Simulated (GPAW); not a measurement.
Crystal: Rh.

```xyz
1
Lattice="0.0000 1.8979 1.8979 1.8979 0.0000 1.8979 1.8979 1.8979 0.0000" Properties=species:S:1:pos:R:3 pbc="T T T"
Rh    0.0000    0.0000    0.0000
```

```yaml
Program: GPAW 26.7.0
Task: relaxation of cell and atoms
Functional: LDA
Potentials_or_basis: the program's PAW data sets (release 1.2.1) made for this functional
Cutoff: 600 eV
Basis: pw
k_mesh: 12 × 12 × 12
Occupations: fermi-dirac, width 0.05 eV
Spin: no spin polarisation
```

At the start: pressure -8.4 GPa; volume 13.67 Å³/atom.

**Question.** Where does the relaxation end?

**Answer.** Over 3 steps the energy falls by 10.7 meV/atom and the volume is 13.28 Å³/atom (-2.9 %); space group Fm-3m (No. 225, to 0.05 Å).

Step by step:
```
step  energy change (eV)  largest force (eV/Å)  pressure (GPa)  volume (Å³)
   1              0.0000                0.0000           -8.44        13.67
   2             -0.0107                0.0000            0.58        13.26
   3             -0.0107                0.0000           -0.03        13.28
```

Final structure:
```cif
data_structure
_symmetry_space_group_name_H-M 'P 1'
_symmetry_Int_Tables_number 1
_cell_length_a 2.6582
_cell_length_b 2.6582
_cell_length_c 2.6582
_cell_angle_alpha 60.000
_cell_angle_beta 60.000
_cell_angle_gamma 60.000
_cell_volume 13.28
loop_
_atom_site_label
_atom_site_type_symbol
_atom_site_fract_x
_atom_site_fract_y
_atom_site_fract_z
_atom_site_occupancy
Rh1 Rh 0.00000 0.00000 0.00000 1
```

Caveat: the real-space grid changes only in steps as the cell moves.

Run time: the LDA cell relaxation behind this took 19 s of wall time on one thread of Arm Neoverse V2. The host was shared with other jobs.
